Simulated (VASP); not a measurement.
# GaAs: training a force field on the fly

GaAs, F-43m (no. 216), 64 atoms in the cell. PBE, machine-learned force field trained on the fly; PAW potentials As, Ga (PBE set).

## Input

INCAR.step1:
```
SYSTEM = GaAs
ALGO = Fast
ANDERSEN_PROB = 0.1
EDIFF = 1E-5
ENCUT = 240
IBRION = 0
ISIF = 2
ISMEAR = 0
ISYM = 0
LCHARG = .FALSE.
LREAL = Auto
LWAVE = .FALSE.
MDALGO = 1
ML_CTIFOR = 1E-6
ML_ICRITERIA = 0
ML_LMLFF = .TRUE.
ML_MODE = train
ML_NMDINT = 1
NELM = 100
NELMIN = 4
NSW = 80
POTIM = 2.0
PREC = Normal
RANDOM_SEED = 571622 0 0
SIGMA = 0.05
TEBEG = 1050
```

INCAR.step2:
```
SYSTEM = GaAs
ALGO = Fast
EDIFF = 1E-5
ENCUT = 240
IBRION = 0
ISIF = 2
ISMEAR = 0
ISYM = 0
LANGEVIN_GAMMA = 10 10
LCHARG = .FALSE.
LREAL = Auto
LWAVE = .FALSE.
MDALGO = 3
ML_CTIFOR = 0.02
ML_LMLFF = .TRUE.
ML_MODE = train
NELM = 100
NELMIN = 4
NSW = 1500
POTIM = 2.0
PREC = Normal
RANDOM_SEED = 630020 0 0
SIGMA = 0.05
TEBEG = 630
TEEND = 1312
```

INCAR.step3:
```
SYSTEM = GaAs
ALGO = Fast
EDIFF = 1E-5
ENCUT = 240
ISMEAR = 0
ISYM = 0
LCHARG = .FALSE.
LREAL = Auto
LWAVE = .FALSE.
ML_LMLFF = .TRUE.
ML_MODE = refit
NELM = 100
NELMIN = 4
PREC = Normal
SIGMA = 0.05
```

INCAR.step4:
```
SYSTEM = GaAs
ENCUT = 240
IBRION = -1
ISMEAR = 0
ISYM = 0
LCHARG = .FALSE.
LWAVE = .FALSE.
ML_LMLFF = .TRUE.
ML_MODE = run
NSW = 0
NWRITE = 2
PREC = Normal
SIGMA = 0.05
```

INCAR.step5:
```
SYSTEM = GaAs
ALGO = Fast
EDIFF = 1E-5
ENCUT = 240
ISMEAR = 0
ISYM = 0
LCHARG = .FALSE.
LREAL = Auto
LWAVE = .FALSE.
NELM = 100
NELMIN = 4
PREC = Normal
SIGMA = 0.05
```

INCAR.step6:
```
SYSTEM = GaAs
EDIFFG = -2E-4
ENCUT = 240
IBRION = 2
ISIF = 2
ISMEAR = 0
ISYM = 0
LCHARG = .FALSE.
LWAVE = .FALSE.
ML_LMLFF = .TRUE.
ML_MODE = run
NSW = 300
NWRITE = 0
PREC = Normal
SIGMA = 0.05
```

INCAR.step9, as INCAR.step6 but for:
```
- EDIFFG = -2E-4
- IBRION = 2
- NSW = 300
+ IBRION = 6
+ NFREE = 2
+ NSW = 1
+ PHON_LMC = .TRUE.
+ PHON_NSTRUCT = -1
+ POTIM = 0.01
```

KPOINTS:
```
k-points
0
Gamma
  1 1 1
```

POSCAR.step1:
```
GaAs
1.0
   11.3074000000      0.0000000000      0.0000000000
    0.0000000000     11.3074000000      0.0000000000
    0.0000000000      0.0000000000     11.3074000000
As Ga
32 32
Direct
    0.1271647600      0.1218478100      0.1212893100
    0.1231899100      0.1203639300      0.6228021300
    0.1242099700      0.6189485900      0.1345989200
    0.1195791700      0.6246045400      0.6289820500
    0.6212444000      0.1250388400      0.1247077300
    0.6277182100      0.1200259900      0.6200326500
    0.6268560000      0.6286567800      0.1262282200
    0.6203449900      0.6299679300      0.6231785200
    0.1253597400      0.3804052400      0.3751580200
    0.1185020300      0.3740810500      0.8777266700
    0.1181484700      0.8778197700      0.3761337900
    0.1291978800      0.8722100400      0.8685237500
    0.6326948700      0.3738184900      0.3760446800
    0.6231847600      0.3714523300      0.8795094000
    0.6328006000      0.8729954800      0.3748480500
    0.6247361000      0.8719325200      0.8742129000
    0.3795302700      0.1266433600      0.3737951500
    0.3755369000      0.1250423500      0.8696694400
    0.3708067500      0.6259216500      0.3828884200
    0.3727024100      0.6174912900      0.8789100200
    0.8724828500      0.1189526300      0.3751244900
    0.8755870800      0.1258435200      0.8739038700
    0.8768428400      0.6248171200      0.3790345500
    0.8701587300      0.6230318100      0.8749071100
    0.3762033700      0.3734475400      0.1210880600
    0.3744552500      0.3726753400      0.6296846200
    0.3727806400      0.8687201400      0.1256956900
    0.3719671900      0.8725444500      0.6274088800
    0.8740919000      0.3740813000      0.1257354700
    0.8781289000      0.3732782100      0.6316051700
    0.8770486700      0.8801170800      0.1274874500
    0.8735130300      0.8741929100      0.6253808500
    0.0050368300      0.0064757400      0.0009157000
    0.0013085100     -0.0041386200      0.4933066000
    0.0062235800      0.5054134800      0.0006324700
   -0.0018208600      0.4924466400      0.4997177700
    0.5015426000      0.0006586000      0.0010374200
    0.5111731900      0.0032100700      0.4967395500
    0.5041250900      0.4992800600      0.0036480200
    0.5016065500      0.5079018400      0.4974848200
   -0.0019187900      0.2486871200      0.2510288900
   -0.0005339000      0.2484832400      0.7538974300
    0.0003855700      0.7484672400      0.2516614900
    0.0033042200      0.7514882600      0.7482905900
    0.5059668100      0.2523468500      0.2485756100
    0.5085929800      0.2587548300      0.7503760900
    0.4932187900      0.7479436000      0.2567765800
    0.5097053300      0.7452475300      0.7430069200
    0.2529540400     -0.0033194700      0.2452850400
    0.2501422900     -0.0006512200      0.7527734900
    0.2486136800      0.4971978400      0.2482214600
    0.2514118000      0.4955874800      0.7500502600
    0.7530256500      0.0028717100      0.2586529300
    0.7496061900      0.0019374300      0.7536782900
    0.7590091300      0.5028090600      0.2462982700
    0.7561413200      0.4943855200      0.7482869000
    0.2447001300      0.2552956800      0.0042668700
    0.2536035300      0.2498128200      0.4994591300
    0.2507395700      0.7517251500      0.0084904400
    0.2428823100      0.7501570800      0.4947112900
    0.7522034900      0.2449811700      0.0051351700
    0.7446294400      0.2524322700      0.5004499100
    0.7501651200      0.7525430600      0.0017709600
    0.7441623600      0.7541494000      0.5013979300
```

Commands (each step's output is kept before the next begins):
```
cat potpaw_PBE.64/As/POTCAR potpaw_PBE.64/Ga/POTCAR > POTCAR
cp INCAR.step1 INCAR
cp POSCAR.step1 POSCAR
mpirun -np 8 vasp_gam > vasp.out
cp ML_ABN ../ML_AB
cp CONTCAR POSCAR
cp ../ML_AB ML_AB
cp INCAR.step2 INCAR
mpirun -np 8 vasp_gam > vasp.out
cp ML_ABN ../ML_AB
cp CONTCAR POSCAR
cp ../ML_AB ML_AB
cp INCAR.step3 INCAR
mpirun -np 8 vasp_gam > vasp.out
cp ML_FFN ../ML_FF
cp ../ML_FF ML_FF
rm ML_AB
cp INCAR.step4 INCAR
mpirun -np 8 vasp_gam > vasp.out
cp INCAR.step5 INCAR
mpirun -np 8 vasp_gam > vasp.out
cp INCAR.step6 INCAR
mpirun -np 8 vasp_gam > vasp.out
cp CONTCAR ../POSCAR.min
cp CONTCAR POSCAR
cp INCAR.step5 INCAR
mpirun -np 8 vasp_gam > vasp.out
cp INCAR.step4 INCAR
mpirun -np 8 vasp_gam > vasp.out
cp INCAR.step9 INCAR
mpirun -np 8 vasp_gam > vasp.out
cp DYNMATFULL ../DYNMATFULL
```

## Result

- Force error of the fit (eV/Å): 0.034
- Energy error of the fit (eV/atom): 0.0005

The training runs are MD at 630 to 1312 K, 3.2 ps in all.

Between the last frame of the training run and the structure relaxed on the force field, the force field gives 11.399 eV and DFT 11.434 eV.

So the force field is off by 0.04 eV there.

ML_LOGFILE.step1:
```
# STATUS This line describes the overall status of each step.
# STATUS
# STATUS nstep ..... MD time step or input structure counter
# STATUS state ..... One-word description of step action
# STATUS             - "accurate"  (1) : Errors are low, force field is used
# STATUS             - "threshold" (2) : Errors exceeded threshold, structure is sampled from ab initio
# STATUS             - "learning"  (3) : Stored configurations are used for training force field
# STATUS             - "critical"  (4) : Errors are high, ab initio sampling and learning is enforced
# STATUS             - "predict"   (5) : Force field is used in prediction mode only, no error checking
# STATUS             - "predfast"  (6) : Prediction mode only, no error checking, no error estimates
# STATUS             - "interval"  (7) : Errors exceeded threshold, but too close to last sampling (ML_NMDINT)
# STATUS is ........ Integer representation of above one-word description (integer in parenthesis)
# STATUS doabin .... Perform ab initio calculation (T/F)
# STATUS iff ....... Force field available (T/F, False after startup hints to possible convergence problems)
[... 34 lines left out ...]
BEEF                   77   1.93218252E-06   1.21025307E-02   4.57681696E-03   1.00000000E-06   3.83911831E-02   3.27735956E-02
BEEF                   78   1.90764225E-06   1.23005118E-02   4.55803368E-03   1.00000000E-06   3.84741726E-02   3.28319133E-02
BEEF                   79   1.91696436E-06   1.20283238E-02   4.52633460E-03   1.00000000E-06   3.88394411E-02   3.31078361E-02
BEEF                   80   1.91931058E-06   1.19345332E-02   4.49746202E-03   1.00000000E-06   3.89332976E-02   3.29775479E-02
ERR                    77   2.10626069E-04   2.67632500E-02   1.44359303E-01
ERR                    78   2.16670923E-04   2.66553042E-02   1.44618289E-01
ERR                    79   2.25093989E-04   2.69655537E-02   1.49859058E-01
ERR                    80   2.05161257E-04   2.71563745E-02   1.50509786E-01
```

ML_LOGFILE.step2:
```
# STATUS This line describes the overall status of each step.
# STATUS
# STATUS nstep ..... MD time step or input structure counter
# STATUS state ..... One-word description of step action
# STATUS             - "accurate"  (1) : Errors are low, force field is used
# STATUS             - "threshold" (2) : Errors exceeded threshold, structure is sampled from ab initio
# STATUS             - "learning"  (3) : Stored configurations are used for training force field
# STATUS             - "critical"  (4) : Errors are high, ab initio sampling and learning is enforced
# STATUS             - "predict"   (5) : Force field is used in prediction mode only, no error checking
# STATUS             - "predfast"  (6) : Prediction mode only, no error checking, no error estimates
# STATUS             - "interval"  (7) : Errors exceeded threshold, but too close to last sampling (ML_NMDINT)
# STATUS is ........ Integer representation of above one-word description (integer in parenthesis)
# STATUS doabin .... Perform ab initio calculation (T/F)
# STATUS iff ....... Force field available (T/F, False after startup hints to possible convergence problems)
[... 34 lines left out ...]
BEEF                 1497   4.03546226E-06   4.63184739E-02   1.15132714E-02   2.68642525E-02   2.12484088E-01   1.62235505E-01
BEEF                 1498   4.02837738E-06   4.63985186E-02   1.14923191E-02   2.68642525E-02   2.17815896E-01   1.64892744E-01
BEEF                 1499   4.02693009E-06   4.61735931E-02   1.14845759E-02   2.68642525E-02   2.22604817E-01   1.67333766E-01
BEEF                 1500   3.70757986E-06   3.73650563E-02   1.07005393E-02   2.81048357E-02   1.53981385E-01   1.23584445E-01
ERR                  1267   5.08842699E-04   3.52620160E-02   3.62292699E-01
ERR                  1433   5.71543900E-04   3.59010000E-02   3.77135797E-01
ERR                  1485   6.27771541E-04   3.64045698E-02   3.87705231E-01
ERR                  1500   6.51081993E-04   3.66699966E-02   3.92530291E-01
```

ML_LOGFILE.step3:
```
# STATUS This line describes the overall status of each step.
# STATUS
# STATUS nstep ..... MD time step or input structure counter
# STATUS state ..... One-word description of step action
# STATUS             - "accurate"  (1) : Errors are low, force field is used
# STATUS             - "threshold" (2) : Errors exceeded threshold, structure is sampled from ab initio
# STATUS             - "learning"  (3) : Stored configurations are used for training force field
# STATUS             - "critical"  (4) : Errors are high, ab initio sampling and learning is enforced
# STATUS             - "predict"   (5) : Force field is used in prediction mode only, no error checking
# STATUS             - "predfast"  (6) : Prediction mode only, no error checking, no error estimates
# STATUS             - "interval"  (7) : Errors exceeded threshold, but too close to last sampling (ML_NMDINT)
# STATUS is ........ Integer representation of above one-word description (integer in parenthesis)
# STATUS doabin .... Perform ab initio calculation (T/F)
# STATUS iff ....... Force field available (T/F, False after startup hints to possible convergence problems)
[... 19 lines left out ...]
# BEEF bee_max_stress ... Bayesian error estimate of stresses (max) (kB)
# BEEF bee_ave_stress ... Bayesian error estimate of stresses (average) (kB)
# BEEF              nstep       bee_energy    bee_max_force    bee_ave_force        threshold   bee_max_stress   bee_ave_stress
# BEEF                  2                3                4                5                6                7                8
# SPRSC This line shows the results of sparsification regarding the number
# SPRSC of reference structures and local reference configurations.
# SPRSC
STATUS                  0  learning  3      T      F         0         0
STATUS                  1  accurate  1      F      T         1         1
SPRSC                   0       152       152 As       480       480 Ga       493       493
ERR                     0   5.26167184E-04   3.41970027E-02   3.37148656E-01
```

VASP 6.6.1 took 613 s on 8 cores (Intel Xeon Platinum 8559C (Emerald Rapids)), a shared host.
